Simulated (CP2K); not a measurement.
# Ta2C (P-3m1) in CP2K: equation of state, part 2 of 2

CP2K 2026.2.

## Step 8: Single point, PBE, 14.60 Å³/atom (volume scaled by 1.06)

ta2c_eos.inp reads:

```
&GLOBAL
  PROJECT ta2c_eos
  RUN_TYPE ENERGY_FORCE
  PRINT_LEVEL LOW
&END GLOBAL
&FORCE_EVAL
  METHOD QS
  STRESS_TENSOR ANALYTICAL
  &DFT
    BASIS_SET_FILE_NAME BASIS_MOLOPT_UZH
    POTENTIAL_FILE_NAME POTENTIAL_UZH
    WFN_RESTART_FILE_NAME previous-RESTART.kp
    &MGRID
      CUTOFF 450
      REL_CUTOFF 60
      NGRIDS 5
    &END MGRID
    &QS
      METHOD GPW
      EPS_DEFAULT 1.0E-10
    &END QS
    &KPOINTS
      SCHEME MONKHORST-PACK 10 10 6
      GAMMA_CENTERED T
      SYMMETRY T
      SYMMETRY_BACKEND SPGLIB
    &END KPOINTS
    &SCF
      SCF_GUESS RESTART
      EPS_SCF 1.0E-6
      MAX_SCF 100
      ADDED_MOS 18
      CHOLESKY OFF
      EPS_EIGVAL 1.0E-7
      &DIAGONALIZATION ON
        ALGORITHM STANDARD
      &END DIAGONALIZATION
      &MIXING ON
        METHOD BROYDEN_MIXING
        ALPHA 0.4
        BETA 1.5
        NBUFFER 8
      &END MIXING
      &SMEAR ON
        METHOD FERMI_DIRAC
        ELECTRONIC_TEMPERATURE [K] 580.226
      &END SMEAR
    &END SCF
    &XC
      &XC_FUNCTIONAL
        &GGA_X_PBE
        &END GGA_X_PBE
        &GGA_C_PBE
        &END GGA_C_PBE
      &END XC_FUNCTIONAL
    &END XC
    &PRINT
      &KPOINTS ON
      &END KPOINTS
      &MULLIKEN ON
      &END MULLIKEN
      &MO ON
        ENERGIES T
        OCCUPATION_NUMBERS T
        &EACH
          QS_SCF 0
        &END EACH
        ADD_LAST NUMERIC
      &END MO
    &END PRINT
  &END DFT
  &SUBSYS
    &CELL
      A 3.1668154652 0.0000000000 0.0000000000
      B -1.5834077326 2.7425426419 0.0000000000
      C 0.0000000000 0.0000000000 5.0434128648
      PERIODIC XYZ
    &END CELL
    &COORD
      SCALED
      Ta  0.6666666667 0.3333333333 0.7479900000
      Ta  0.3333333333 0.6666666667 0.2520100000
      C   0.0000000000 0.0000000000 0.0000000000
    &END COORD
    &KIND Ta
      BASIS_SET TZVP-MOLOPT-PBE-GTH-q13
      POTENTIAL GTH-PBE-q13
    &END KIND
    &KIND C
      BASIS_SET TZVP-MOLOPT-PBE-GTH-q4
      POTENTIAL GTH-PBE-q4
    &END KIND
    &PRINT
      &ATOMIC_COORDINATES ON
      &END ATOMIC_COORDINATES
      &CELL ON
      &END CELL
    &END PRINT
  &END SUBSYS
  &PRINT
    &FORCES ON
    &END FORCES
    &STRESS_TENSOR ON
    &END STRESS_TENSOR
  &END PRINT
&END FORCE_EVAL
```

Potentials or basis: POTENTIAL_UZH Ta GTH-PBE-q13, C GTH-PBE-q4; TZVP-MOLOPT-PBE-GTH basis.

Started as:

```sh
$ OMP_NUM_THREADS=1 cp2k.psmp -i ta2c_eos.inp -o ta2c_eos.out
```

ta2c_eos.out:

```text

 CP2K| version string:                                       CP2K version 2026.2
 CP2K| Input file name                                              ta2c_eos.inp

 GLOBAL| Force Environment number                                              1
 GLOBAL| Basis set file name                                    BASIS_MOLOPT_UZH
 GLOBAL| Potential file name                                       POTENTIAL_UZH
 GLOBAL| MM Potential file name                                     MM_POTENTIAL
 GLOBAL| Coordinate file name                                      __STD_INPUT__
 GLOBAL| Method name                                                        CP2K
 GLOBAL| Project name                                                   ta2c_eos
 GLOBAL| Run type                                                   ENERGY_FORCE
 GLOBAL| FFT library                                                       FFTW3
 GLOBAL| Diagonalization library                                       ScaLAPACK
 GLOBAL| Cholesky decomposition library                                ScaLAPACK
 GLOBAL| DGEMM library                                                      BLAS
 GLOBAL| Direct generalized diagonalization requested                          F
 GLOBAL| Matrix multiplication library                                 ScaLAPACK
 GLOBAL| Global print level                                                  LOW
 GLOBAL| Total number of message passing processes                             1
 GLOBAL| Number of threads for this process                                    1
 GLOBAL| CPU model name                                                  UNKNOWN

 CELL| Volume [angstrom^3]:                                            43.802678
 CELL| Vector a [angstrom]:       3.167     0.000     0.000   |a| =     3.166815
 CELL| Vector b [angstrom]:      -1.583     2.743     0.000   |b| =     3.166815
 CELL| Vector c [angstrom]:       0.000     0.000     5.043   |c| =     5.043413
 CELL| Angle (b,c), alpha [degree]:                                    90.000000
 CELL| Angle (a,c), beta  [degree]:                                    90.000000
 CELL| Angle (a,b), gamma [degree]:                                   120.000000
 CELL| Numerically orthorhombic:                                              NO
 CELL| Periodicity                                                           XYZ

 CELL_REF| Volume [angstrom^3]:                                        43.802678
 CELL_REF| Vector a [angstrom     3.167     0.000     0.000   |a| =     3.166815
 CELL_REF| Vector b [angstrom    -1.583     2.743     0.000   |b| =     3.166815
 CELL_REF| Vector c [angstrom     0.000     0.000     5.043   |c| =     5.043413
 CELL_REF| Angle (b,c), alpha [degree]:                                90.000000
[... 146 lines left out ...]

  Overlap energy of the core charge distribution:               0.00000000547331
  Self energy of the core charge distribution:               -186.60465687985831
  Core Hamiltonian energy:                                     40.94772299440837
  Hartree energy:                                              38.93481244658332
  Exchange-correlation energy:                                -15.39651837350815
  Electronic entropic energy:                                  -0.00029785578808
  Fermi energy:                                                 0.46122986972677

  Total energy:                                              -122.11893766268783
  Total energy (extrapolated to T->0):                       -122.11878873479378

 MO| EIGENVALUES AND OCCUPATION NUMBERS FOR K POINT 1
 MO|
 MO|  Index      Eigenvalue [a.u.]        Eigenvalue [eV]             Occupation
 MO|      1              -2.032712             -55.312895               2.000000
 MO|      2              -2.032517             -55.307592               2.000000
 MO|      3              -0.824827             -22.444678               2.000000
 MO|      4              -0.822718             -22.387288               2.000000
 MO|      5              -0.816847             -22.227531               2.000000
 MO|      6              -0.813364             -22.132757               2.000000
[... 532 lines left out ...]
 MO|     32               1.220314              33.206429               0.000000
 MO|     33               1.268997              34.531164               0.000000
 MO| Sum:                                                              30.024518
 MO| E(Fermi):            0.461230 a.u.         12.550703 eV

 [... the levels of further k-points ...]

 !-----------------------------------------------------------------------------!
                     Mulliken Population Analysis

 #  Atom  Element  Kind  Atomic population                           Net charge
       1     Ta       1         12.951373                              0.048627
       2     Ta       1         12.951372                              0.048628
       3     C        2          4.097255                             -0.097255
 # Total charge                             30.000000                  0.000000

 !-----------------------------------------------------------------------------!

 ENERGY| Total FORCE_EVAL ( QS ) energy [hartree]           -122.118938059124275

 FORCES| Atomic forces [hartree/bohr]
 FORCES|   Atom     x               y               z               |f|
 FORCES|      1 -1.29690048E-09 -1.28517085E-09  6.29178212E-03   6.29178212E-03
 FORCES|      2  1.59017269E-09  1.32038308E-09 -6.29178299E-03   6.29178299E-03
 FORCES|      3 -2.91258093E-10 -3.90898396E-11  8.81805569E-10   9.29483918E-10
 FORCES| Sum     2.01411564E-12 -3.87761397E-12  1.24881734E-11
 FORCES| Total atomic force                                       1.32305339E-11

 STRESS| Analytical stress tensor [bar]
 STRESS|                        x                   y                   z
 STRESS|      x       -1.23892043330E+05   5.07759377281E-02  -8.50405395885E-03
 STRESS|      y        5.07759377281E-02  -1.23891749649E+05   3.04441953640E-02
 STRESS|      z       -8.50405395885E-03   3.04441953640E-02  -1.32226310930E+05
 STRESS| 1/3 Trace                                            -1.26670034636E+05
 STRESS| Determinant                                          -2.02956835825E+15

 STRESS| Eigenvectors and eigenvalues of the analytical stress tensor [bar]
 STRESS|                        1                   2                   3
 STRESS| Eigenvalues  -1.32226310930E+05  -1.23892051861E+05  -1.23891741117E+05
 STRESS|      x           0.000001020394      0.986177615703      0.165691611995
 STRESS|      y          -0.000003652771     -0.165691611991      0.986177615697
 STRESS|      z           0.999999999993     -0.000001611524      0.000003433211
```

What came out:

```yaml
Free_energy: -3323.0253 eV
Pressure: -12.7 GPa
Largest_force: 0.324 eV/Å
Band_gap_on_the_k_mesh: none (metal or under the smearing width)
Mulliken_charges: Ta +0.05; C -0.10 e
```

Caveat: Mulliken charges move with the basis; the basis of atomic orbitals isn't converged, which shifts pressures, moduli and gaps.

## Step 9: Equation of state, PBE

Potentials or basis: POTENTIAL_UZH Ta GTH-PBE-q13, C GTH-PBE-q4; TZVP-MOLOPT-PBE-GTH basis.

No new run: the results of the series are fitted here.

What came out:

| Item | Value |
| --- | --- |
| Equilibrium volume | 13.87 Å³/atom |
| Bulk modulus at fixed shape and positions | 276 GPa |
| Pressure derivative of the bulk modulus | 4.1 |

Energy against volume, from the lowest point:
| volume (Å³/atom) | energy (meV/atom) |
| --- | --- |
| 12.948 | 59.22 |
| 13.223 | 27.87 |
| 13.499 | 8.52 |
| 13.774 | 0.00 |
| 14.050 | 1.26 |
| 14.325 | 11.35 |
| 14.601 | 29.42 |

Caveat: the cell was scaled at fixed shape and fractional positions, which overstates the stiffness of a crystal with free parameters, most of all of layers and chains; the basis of atomic orbitals isn't converged, which shifts pressures, moduli and gaps. Spin-orbit coupling is left out, which matters for the levels of Ta.
